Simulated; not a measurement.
**K3Sb: the cell at several levels of theory**

The task here is to estimate one member of a computed series from the others.

Program: an electronic-structure code. PAW datasets, plane waves, zero pressure. (Simulation; spin polarisation is off.)

### The system as given

It is cubic, Fm-3m (No. 225); conventional cell a = 8.493 Å, 38.29 Å³ an atom. Around K lie 8 K at 3.68 Å; around K lie 4 K at 3.68 Å and 4 Sb at 3.68 Å; around Sb lie 8 K at 3.68 Å.

Structure file:

```cif
data_structure
_symmetry_space_group_name_H-M 'Fm-3m'
_symmetry_Int_Tables_number 225
_cell_length_a 8.4930
_cell_length_b 8.4930
_cell_length_c 8.4930
_cell_angle_alpha 90.000
_cell_angle_beta 90.000
_cell_angle_gamma 90.000
_cell_volume 612.61
loop_
_atom_site_label
_atom_site_type_symbol
_atom_site_symmetry_multiplicity
_atom_site_Wyckoff_symbol
_atom_site_fract_x
_atom_site_fract_y
_atom_site_fract_z
_atom_site_occupancy
K1 K 4 b 0.50000 0.00000 0.00000 1
K2 K 8 c 0.25000 0.25000 0.75000 1
Sb1 Sb 4 a 0.00000 0.00000 0.00000 1
```

The first run:

input.yaml reads:

```yaml
crystal:
  lattice:
    - [0.0, 4.2465, 4.2465]
    - [4.2465, 0.0, 4.2465]
    - [4.2465, 4.2465, 0.0]
  atoms:
    - { symbol: K, position: [0.5, 0.5, 0.5] }
    - { symbol: K, position: [0.75, 0.75, 0.75] }
    - { symbol: K, position: [0.25, 0.25, 0.25] }
    - { symbol: Sb, position: [0.0, 0.0, 0.0] }
kpoints:
  mp_grid: { grid: [6, 6, 6] }
hamiltonian:
  xc: pbe
scf:
  occupations: { method: fermi_dirac, width: 0.02 }
relax:
  f_tol: 0.005
  cell: {}
```

Launch:

```
dft run input.yaml --threads 2 --pin off --max-ram 2211MiB --backend cpu --events-out ev --progress --plain --runs-dir out
```

Steps of the session up to this table: PBE: cell and atoms; Relaxation with r2SCAN; Relaxing with PBEsol; Relaxing with LDA.

One table of the session follows, with a row left open; its other results are not shown here.

```
 level  a (Å)  volume (Å³/atom)
   PBE  8.555            39.130
r2SCAN  8.449            37.702
PBEsol  8.391            36.919
   LDA      ?                 ?
```

**Question.** Estimate the row for LDA.

As computed: a (Å): 8.191; volume (Å³/atom): 34.347. In the column «a (Å)» it is the lowest.

The first relaxation changed the volume by +2.2 % from the start. The volume runs from LDA (least) to PBE (most), a spread of 13.9 %, or 4.4 % in length if all axes shared it alike.

Wall times with 4 atoms in the input: PBEsol relaxation, 8.8 s; PBE relaxation, 8.9 s; LDA relaxation, 9.8 s; r2SCAN relaxation, 23 s. They ran on 2 threads of Intel Xeon Platinum 8375C (Ice Lake). This isn't a like-for-like benchmark. The hosts were shared, so the times are rough. The program was a development build.
